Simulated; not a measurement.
Wanted: the native input for a run.

| Quantity | Value |
| --- | --- |
| Task | relaxation of cell and atoms |
| Functional | PBEsol |
| Potentials or basis | built-in PAW |
| Cutoff | 420 eV (not typed: the program's choice for these potentials) |
| k mesh | 9 × 9 × 9 |
| Occupations | fermi-dirac, width 0.05 eV |
| Spin | collinear spin, ferromagnetic start |
| Starting moments | [0.0, 0.0, 0.0, 1.0, 1.0] μB |
| Target pressure | 5 GPa |
| Target pressure (GPa) | 5 |

The system is SrNi2As2.

```xyz
5
Lattice="-2.0366 2.0366 5.4956 2.0366 -2.0366 5.4956 2.0366 2.0366 -5.4956" Properties=species:S:1:pos:R:3 pbc="T T T"
Sr    0.0000    0.0000    0.0000
As    0.0000    0.0000    3.8989
As    0.0000    0.0000    7.0923
Ni    2.0366    0.0000    2.7478
Ni    0.0000    2.0366    2.7478
```

The cell is a database's computed one.

These files were run (other wordings do the same):

input.yaml

```yaml
crystal:
  lattice:
    - [-2.0366277325, 2.0366277325, 5.4956000884]
    - [2.0366277325, -2.0366277325, 5.4956000884]
    - [2.0366277325, 2.0366277325, -5.4956000884]
  atoms:
    - { symbol: Sr, position: [0.0, 0.0, 0.0] }
    - { symbol: As, position: [0.35472677, 0.35472677, 0.0] }
    - { symbol: As, position: [0.64527323, 0.64527323, 0.0] }
    - { symbol: Ni, position: [0.25, 0.75, 0.5], spin: 1.0 }
    - { symbol: Ni, position: [0.75, 0.25, 0.5], spin: 1.0 }
hamiltonian:
  xc: pbesol
  pseudopotentials: { kind: paw }
magnetization:
  spin_polarized: true
kpoints:
  mp_grid: { grid: [9, 9, 9] }
scf:
  occupations: { method: fermi_dirac, width: 0.05 }
output:
  forces: true
  stress: true
  eigenvalues: true
relax:
  f_tol: 0.01
  max_steps: 40
  cell: { stress_tol: 0.05, p_target: 5.0 }
```

Potentials or basis: built-in PAW.

The run is started by

```sh
$ dft run input.yaml --threads 2 --pin off --max-ram 5632MiB --backend cpu --events-out ev --progress --plain --runs-dir out
```

Results of the run:

- Relaxed volume: 16.24 Å³/atom
- Relaxed cell: a = 5.710 Å, b = 5.710 Å, c = 5.710 Å, α = 138.39°, β = 138.39°, γ = 60.30°
- Space group after relaxing (to 0.05 Å): I4/mmm (No. 139)
- Energy change on relaxing (the enthalpy is what falls): +0.1 meV/atom
- Ionic steps: 6
- Pressure after relaxing: 5.0 GPa
- Band gap on the k mesh: none (metal or under the smearing width)
- Net moment: 0.00 μB per cell
- Absolute moment: 0.00 μB per cell

Caveat: the plane-wave basis is chosen anew once the cell has moved, so the energies of steps on either side of that aren't comparable; the PAW data sets come from PBE, with cores solved anew for the run's functional, which leaves a small shift of forces and pressure; the starting moments weren't kept.

Run time: 3.8 min on 2 threads of Arm Neoverse V2 (shared host), peak memory 0.73 GiB.
